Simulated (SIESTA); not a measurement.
HgTe:

```
Hg Te
1.0
     4.65544    0.00000    0.00000
    -2.32772    4.03173    0.00000
     0.00000    0.00000   10.42319
Hg Te
3 3
Direct
  0.68386 0.00000 0.33333
  0.00000 0.68386 0.66667
  0.31614 0.31614 0.00000
  0.51443 0.00000 0.83333
  0.00000 0.51443 0.16667
  0.48557 0.48557 0.50000
```

Measurements of this composition are mostly on another form, of space group No. 216.

Base run:

* Program: SIESTA 5.4.2
* Functional: PBEsol
* Potentials or basis: PseudoDojo 0.4 standard (PBEsol files)
* Basis: DZP (energy shift 0.003 Ry; two zetas on semicore shells)
* Grid cutoff: 800 Ry
* Energy shift: 0.003 Ry
* k mesh: 7 × 7 × 3
* Occupations: fermi-dirac, width 0.05 eV
* Spin: no spin polarisation

Its results: band gap on the k mesh 0.71 eV, indirect (least direct gap 0.87 eV); pressure -2.2 GPa; largest force 0.413 eV/Å.

**Question.** The run is repeated on the same cell with these changes: functional from PBEsol to LDA; potentials or basis from PseudoDojo 0.4 standard (PBEsol files) to PseudoDojo 0.4 standard (LDA files). What comes out?

**Answer.** Band gap on the k mesh 0.66 eV, indirect (least direct gap 0.83 eV); pressure -3.8 GPa; largest force 0.281 eV/Å.

Caveats: short orbitals over semicore shells can move pressures by several GPa; the valence orbitals were made in a potential fitted to the semicore shell under them, which widens gaps by tenths of an eV or more; spin-orbit coupling is left out, which moves the levels of the heavy elements; the basis of atomic orbitals isn't converged, which shifts pressures, moduli and gaps.

Wall-clock times with 6 atoms in the input: LDA band structure, 68 s; PBEsol band structure, 77 s. They ran on one thread of Arm Neoverse V1. Launch command: `siesta HgTe.fdf > HgTe.out 2>&1`. Each time covers all that its run computed. The hosts were shared, so the times are rough.
